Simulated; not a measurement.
## Relativity in ScAg

```
Sc Ag
1.0
     3.42110    0.00000    0.00000
     0.00000    3.42110    0.00000
     0.00000    0.00000    3.42110
Sc Ag
1 1
Cartesian
  1.7106 1.7106 1.7106
  0.0000 0.0000 0.0000
```

Atom numbers follow the list: Sc1, Ag2.

The cell is the one relaxed in the Materials Project (mp-11237), not relaxed further here; entries there can be hypothetical.

One fixed cell is solved with PBEsol by full-potential LAPW under different relativistic treatments. Pressure is positive in compression.

The runs use a Γ-centred 10×10×10 k mesh, Fermi–Dirac smearing of 0.05 eV, basis error target 0.25 meV/atom, no spin polarisation.

```
                 setting  P (GPa)  lowest level at Γ above −25 eV, from the valence-band top or, without a gap, the Fermi level (eV)
     scalar-relativistic        ?                                                                                              -6.83
        non-relativistic     1.10                                                                                              -6.49
with spin–orbit coupling        ?                                                                                              -6.83
```

**Question.** Fill in "P (GPa)" for the row "scalar-relativistic".

**Answer.** -2.81.

**Question.** Give the missing entry: row "with spin–orbit coupling", column "P (GPa)".

**Answer.** -2.89.

Run times: 3 timed runs behind this (inputs of 2 atoms) took 17 s to 2.9 min of wall time each, on one thread (processor not recorded). The program was a development build.
